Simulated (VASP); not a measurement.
# SiO2 (P3_121) in VASP: notebook, part 2 of 2

VASP 6.6.1. Earlier steps stand in the parts before.

## Step 4: Single point, PBE

This run uses another cell than the first one, of 12.63 Å³/atom, 0.968 times its volume.

Contents of INCAR:

```
SYSTEM = SiO2
PREC = Accurate
ENCUT = 520
EDIFF = 1E-6
ISMEAR = 0
SIGMA = 0.1
LREAL = .False.
LASPH = .True.
NELM = 100
ALGO = Normal
ISIF = 2
LWAVE = .False.
LCHARG = .False.
GGA = PE
NBANDS = 34
```

Contents of KPOINTS:

```
Automatic mesh
0
Gamma
  6 6 4
  0 0 0
```

Contents of POSCAR:

```
SiO2
1.0
    4.9149661100      0.0000000000      0.0000000000
   -2.4574830500      4.2564854600      0.0000000000
    0.0000000000      0.0000000000      5.4313011200
Si O
3 6
Direct
    0.5310885900      0.5310885900      0.0000000000
    0.0000000000      0.4689114100      0.6666666900
    0.4689114100      0.0000000000      0.3333333400
    0.2692231200      0.4133943000      0.7848910100
    0.5866057300      0.8558288200      0.1182243100
    0.1441711800      0.7307769100      0.4515576400
    0.4133943000      0.2692231200      0.2151090200
    0.7307769100      0.1441711800      0.5484423600
    0.8558288200      0.5866057300      0.8817756800
```

Potentials or basis: VASP PAW PBE potentials, release 64 (Si, O).

On the command line:

```console
$ cat potpaw_PBE.64/Si/POTCAR potpaw_PBE.64/O/POTCAR > POTCAR
$ mpirun -np 1 vasp_std > vasp.out
```

OUTCAR:

```text
SYSTEM = SiO2
   PREC = Accurate
   ENCUT = 520
   EDIFF = 1E-6
   ISMEAR = 0
   LREAL = .False.
   LASPH = .True.
   NELM = 100
   ISIF = 2
   GGA = PE

 ion  position               nearest neighbor table
   1  0.531  0.531  0.000-   5 1.61   9 1.61   4 1.62   7 1.62   2 3.06   2 3.06   3 3.06   3 3.06

   2  0.000  0.469  0.667-   8 1.61   4 1.61   9 1.62   6 1.62   1 3.06   1 3.06   3 3.06   3 3.06

   3  0.469  0.000  0.333-   6 1.61   7 1.61   8 1.62   5 1.62   1 3.06   1 3.06   2 3.06   2 3.06

   4  0.269  0.413  0.785-   2 1.61   1 1.62
   5  0.587  0.856  0.118-   1 1.61   3 1.62
   6  0.144  0.731  0.452-   3 1.61   2 1.62
   7  0.413  0.269  0.215-   3 1.61   1 1.62
   8  0.731  0.144  0.548-   2 1.61   3 1.62
   9  0.856  0.587  0.882-   1 1.61   2 1.62

  LATTYP: Found a hexagonal cell.
 ALAT       =     4.9149661100
 C/A-ratio  =     1.1050536257

  Lattice vectors:

 A1 = (   4.9149661100,   0.0000000000,   0.0000000000)
 A2 = (  -2.4574830500,   4.2564854600,   0.0000000000)
 A3 = (   0.0000000000,   0.0000000000,   5.4313011200)

[... 198 lines left out ...]
 k-point     1 :       0.0000    0.0000    0.0000
  band No.  band energies     occupation
      1     -18.3423      2.00000
      2     -16.8305      2.00000
      3     -16.8305      2.00000
      4     -16.1800      2.00000
      5     -16.1499      2.00000
      6     -16.1499      2.00000
[... 877 lines left out ...]
     33      12.7642      0.00000
     34      12.7684      0.00000

------------------------ aborting loop because EDIFF is reached ----------------------------------------

  FORCE on cell =-STRESS in cart. coord.  units (eV):
  Direction    XX          YY          ZZ          XY          YZ          ZX
  --------------------------------------------------------------------------------------
  -------------------------------------------------------------------------------------
  Total        4.0668022      4.0668021      3.9449533      0.0000000      0.0000000      0.0000000
  in kB       57.3440108     57.3440094     55.6258787      0.0000001      0.0000000      0.0000000
  external PRESSURE =      56.7712996 kB  Pullay stress =       0.0000000 kB

 VOLUME and BASIS-vectors are now :
 -----------------------------------------------------------------------------
  energy-cutoff  :      520.00
  volume of cell :      113.63
      direct lattice vectors                 reciprocal lattice vectors
     4.914966110  0.000000000  0.000000000     0.203460202  0.117467804  0.000000000
    -2.457483050  4.256485460  0.000000000     0.000000000  0.234935608  0.000000000
     0.000000000  0.000000000  5.431301120     0.000000000  0.000000000  0.184117945

 POSITION                                       TOTAL-FORCE (eV/Angst)
 -----------------------------------------------------------------------------------
      1.30514      2.26057      0.00000        -0.003185     -0.005516     -0.000000
     -1.15234      1.99591      3.62087        -0.003185      0.005516     -0.000000
      2.30468      0.00000      1.81043         0.006370      0.000000      0.000000
      0.30731      1.75961      4.26298         0.104557     -0.220958     -0.137070
      0.77996      3.64282      0.64211         0.139077      0.201028     -0.137070
     -1.08728      3.11054      2.45255        -0.243634      0.019930     -0.137070
      1.37021      1.14594      1.16832        -0.243634     -0.019930      0.137070
      3.23745      0.61366      2.97876         0.139077     -0.201028      0.137070
      2.76480      2.49688      4.78919         0.104557      0.220958      0.137070
 -----------------------------------------------------------------------------------
    total drift:                               -0.000069     -0.000265     -0.000129

  FREE ENERGIE OF THE ION-ELECTRON SYSTEM (eV)
  ---------------------------------------------------
  free  energy   TOTEN  =       -71.0618906081 eV

  energy  without entropy=      -71.0618906081  energy(sigma->0) =      -71.06189061
```

OSZICAR:

```text
N       E                     dE             d eps       ncg     rms          rms(c)
DAV:   1     0.273984675787E+03    0.27398E+03   -0.25282E+04  1640   0.130E+03
DAV:   2    -0.624938853201E+02   -0.33648E+03   -0.32684E+03  2090   0.304E+02
DAV:   3    -0.803566585715E+02   -0.17863E+02   -0.17791E+02  2064   0.732E+01
DAV:   4    -0.805453945890E+02   -0.18874E+00   -0.18857E+00  2056   0.847E+00
DAV:   5    -0.805481156877E+02   -0.27211E-02   -0.27200E-02  2072   0.100E+00    0.255E+01
DAV:   6    -0.710244610714E+02    0.95237E+01   -0.34252E+01  1928   0.313E+01    0.122E+01
DAV:   7    -0.710467139452E+02   -0.22253E-01   -0.10534E+00  2000   0.492E+00    0.439E+00
DAV:   8    -0.710479028644E+02   -0.11889E-02   -0.49108E-02  2036   0.164E+00    0.170E+00
DAV:   9    -0.710602988449E+02   -0.12396E-01   -0.26816E-02  1840   0.114E+00    0.330E-01
DAV:  10    -0.710618822584E+02   -0.15834E-02   -0.29569E-03  2042   0.289E-01    0.965E-02
DAV:  11    -0.710618789705E+02    0.32879E-05   -0.67629E-04  1992   0.156E-01    0.150E-02
DAV:  12    -0.710618880148E+02   -0.90443E-05   -0.21509E-05  2072   0.268E-02    0.135E-02
DAV:  13    -0.710618900365E+02   -0.20217E-05   -0.81910E-06  1920   0.157E-02    0.439E-03
DAV:  14    -0.710618906081E+02   -0.57160E-06   -0.58619E-07  1456   0.439E-03
   1 F= -.71061891E+02 E0= -.71061891E+02  d E =-.223350E-12
```

It took 52 s on 1 thread of Intel Xeon Platinum 8488C (Sapphire Rapids), shared host; peak memory 0.26 GiB.

Results:

```yaml
Free_energy: -71.0619 eV
Pressure: 5.7 GPa
Largest_force: 0.280 eV/Å
Band_gap_on_the_k_mesh: 5.95 eV, indirect (least direct gap 6.25 eV)
```

Forces on the atoms (eV/Å):
```
Si  -0.003 -0.006  0.000
Si  -0.003  0.006  0.000
Si   0.006  0.000  0.000
O    0.105 -0.221 -0.137
O    0.139  0.201 -0.137
O   -0.244  0.020 -0.137
O   -0.244 -0.020  0.137
O    0.139 -0.201  0.137
O    0.105  0.221  0.137
```

Levels at points of the mesh, in eV from the valence-band top:
```csv
k point,band 22,band 23,band 24,band 25,band 26,band 27
"(0.00, 0.00, 0.00)",-0.69,-0.30,-0.30,5.95,9.27,9.27
"(0.50, 0.00, 0.00)",-0.77,-0.27,-0.04,8.21,8.96,9.64
"(0.00, 0.00, 0.50)",-0.22,-0.22,-0.09,7.90,7.90,9.03
"(0.50, 0.00, 0.50)",-0.84,-0.59,-0.18,8.83,9.31,9.64
```

A k mesh can miss the band edges. Expect the measured gap to be larger: semilocal functionals such as PBE lack the derivative discontinuity.

## Step 5: The runs side by side

```csv
task,cell,cutoff (eV),gap on the mesh (eV),pressure (GPa),largest force (eV/Å)
single point,"P3_121, 13.04 Å³/atom",520,5.73,0.4,0.05
relaxation of cell and atoms,relaxed,600,5.70,0.2,0.02
single point,"P3_121, 12.63 Å³/atom",520,5.95,5.7,0.28
```

Alike in all rows: level PBE; potentials or basis VASP PAW PBE potentials, release 64 (Si, O); no spin polarisation; k mesh 6 × 6 × 4; smearing gaussian 0.1 eV.

Total energies depend on the potentials used, so only differences within one code and one set of settings carry meaning.
